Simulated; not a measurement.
Molecular dynamics on a 2×2×1 supercell (16 atoms) of ZnCdS2 (P-4m2), relaxed with r2SCAN. Forces come from r2SCAN: Langevin thermostat and barostat (NPT), 300 K, steps of 1 fs. Computed, non-magnetic; the trajectory is short and the cell small, so nothing here is a converged average.

```yaml
crystal:
  lattice:
    - [7.9141757452, 0.0, 0.0]
    - [0.0, 7.9141757452, 0.0]
    - [0.0, 0.0, 5.7008858473]
  atoms:
    - { symbol: Zn, position: [0.0, 0.0, 0.5] }
    - { symbol: Cd, position: [0.25, 0.25, 0.0] }
    - { symbol: S, position: [0.25, 0.0, 0.275963294] }
    - { symbol: S, position: [0.0, 0.25, 0.724036706] }
    - { symbol: Zn, position: [0.0, 0.5, 0.5] }
    - { symbol: Cd, position: [0.25, 0.75, 0.0] }
    - { symbol: S, position: [0.25, 0.5, 0.275963294] }
    - { symbol: S, position: [0.0, 0.75, 0.724036706] }
    - { symbol: Zn, position: [0.5, 0.0, 0.5] }
    - { symbol: Cd, position: [0.75, 0.25, 0.0] }
    - { symbol: S, position: [0.75, 0.0, 0.275963294] }
    - { symbol: S, position: [0.5, 0.25, 0.724036706] }
    - { symbol: Zn, position: [0.5, 0.5, 0.5] }
    - { symbol: Cd, position: [0.75, 0.75, 0.0] }
    - { symbol: S, position: [0.75, 0.5, 0.275963294] }
    - { symbol: S, position: [0.5, 0.75, 0.724036706] }
kpoints:
  mp_grid: { grid: [2, 2, 2] }
hamiltonian:
  xc: r2scan
scf:
  occupations: { method: fermi_dirac, width: 0.026 }
md:
  ensemble: npt_langevin
  temperature: 300
  timestep: 1.0
  n_steps: 20
  initial_velocities: maxwell_boltzmann
  seed: 8038
```

Run as `dft run input.yaml --threads 4 --pin off --max-ram 4608MiB --backend cpu --events-out ev --progress --plain --runs-dir out`.

**Question.** What wall time did it need on 4 threads of Arm Neoverse N1, on a shared host, and how much host memory at the peak?

**Answer.** About 6.9 min, with a peak of 2.1 GiB.

**Question.** How do temperature and energy develop?

**Answer.** The temperature goes from 281 K to 222 K in 20 fs. The thermostat hasn't had time to restore it.
```tsv
step	t (fs)	T (K)	free energy F from step 0 (meV/atom)	kinetic energy (meV/atom)	pressure (GPa)	volume (Å³/atom)	largest force (eV/Å)
0	0	281	0.0	36.4	0.22	22.32	0.01
1	1	295	0.0	38.2	0.21	22.32	0.05
2	2	287	0.2	37.1	0.19	22.33	0.11
3	3	290	0.4	37.5	0.17	22.33	0.16
4	4	268	0.7	34.7	0.13	22.34	0.22
5	5	253	1.1	32.7	0.11	22.35	0.27
6	6	243	1.6	31.4	0.10	22.35	0.33
7	7	264	2.1	34.1	0.09	22.36	0.38
8	8	265	2.7	34.2	0.08	22.36	0.44
9	9	254	3.4	32.8	0.07	22.37	0.49
10	10	260	4.1	33.6	0.10	22.36	0.54
11	11	261	4.8	33.7	0.12	22.36	0.60
12	12	281	5.6	36.3	0.14	22.36	0.65
13	13	291	6.5	37.6	0.16	22.36	0.71
14	14	286	7.5	37.0	0.15	22.36	0.77
15	15	264	8.4	34.1	0.13	22.37	0.82
16	16	250	9.4	32.3	0.10	22.38	0.87
17	17	247	10.3	31.9	0.07	22.39	0.90
18	18	231	11.3	29.8	0.03	22.41	0.94
19	19	225	12.2	29.1	-0.01	22.42	0.97
20	20	222	13.2	28.7	-0.02	22.43	1.01
```

Positions (Å) and forces (eV/Å) at step 20:
```
cell (Å): 7.928 0.000 0.000; 0.000 7.928 0.000; 0.000 0.000 5.711
Zn  -0.027  -0.048   2.905    -0.116   0.033   0.001
Cd   1.997   1.997  -0.024    -0.085  -0.030   0.072
S    1.885  -0.046   1.579     0.417   0.589  -0.005
S   -0.031   1.945   4.124     0.141   0.208   0.109
Zn  -0.048   3.970   2.814     0.448  -0.182   0.389
Cd   1.983   5.987   0.020     0.091  -0.408   0.035
S    1.933   3.969   1.586     0.488  -0.159  -0.091
S    0.056   5.906   4.157    -0.572   0.088  -0.032
Zn   3.929  -0.035   2.792    -0.283   0.015   0.146
Cd   5.956   1.950   0.029    -0.044   0.476  -0.098
S    5.903   0.040   1.601     0.195  -0.438  -0.061
S    3.987   1.935   4.096    -0.127   0.141   0.270
Zn   4.006   3.979   2.905    -0.319  -0.382  -0.315
Cd   5.935   6.010  -0.030     0.021  -0.150  -0.011
S    5.971   4.028   1.631    -0.576  -0.191  -0.801
S    3.910   5.917   4.100     0.320   0.390   0.395
```
